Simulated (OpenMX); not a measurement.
**SiC (Moissanite 3C) under changes of volume**

One of the cells (10.346 Å³/atom); the others are scaled copies at fixed shape and fractional positions:

```xyz
2
Lattice="0.0000 2.1790 2.1790 2.1790 0.0000 2.1790 2.1790 2.1790 0.0000" Properties=species:S:1:pos:R:3 pbc="T T T"
Si    0.0000    0.0000    0.0000
C     3.2685    3.2685    3.2685
```

- Program: OpenMX 3.8.5
- Functional: LDA
- Potentials or basis: OpenMX 2013 LDA set, Si7.0-s2p2d1, C6.0-s2p2d1, fixed grid of 27 × 27 × 27 points
- k mesh: 11 × 11 × 11
- Occupations: fermi-dirac, width 0.05 eV
- Spin: no spin polarisation

```tsv
volume (Å³/atom)	energy over the lowest point (meV/atom)	gap on the mesh (eV)
9.725	19.32	1.37
9.932	?	?
10.139	0.00	1.40
10.346	0.12	1.42
10.553	5.87	1.43
10.760	16.82	1.45
10.967	32.37	1.46
```

**Question.** What does the run at 9.932 Å³/atom give?

**Answer.** Energy over the lowest point 6.20 meV/atom; gap on the mesh 1.39 eV.

Worked out: A Birch-Murnaghan fit of order 3 (a polynomial in V^(-2/3)) to the other rows has its minimum at 10.24 Å³/atom with B0 = V·E''(V) = 229 GPa and B' = 4.0. It gives 6.18 meV/atom at 9.932 Å³/atom, against the run's 6.20. A straight line through the other rows of the gap, of slope 0.763 eV per unit of ln V, gives 1.39 eV, against the run's 1.39.

Energies are extrapolated to zero smearing.

Caveats: an odd mesh through Γ misses points on the zone boundary, where band edges often lie; the basis of atomic orbitals isn't converged, which shifts pressures, moduli and gaps.

Time and hardware: 7 timed runs behind this (LDA single point; inputs of 2 atoms) needed 65 to 71 s of wall time each (median 67 s), on one thread of Intel Xeon 6975P-C (Granite Rapids). Launch command: `openmx SiC.dat -nt 1 > SiC.std`. The hosts were shared with other jobs.
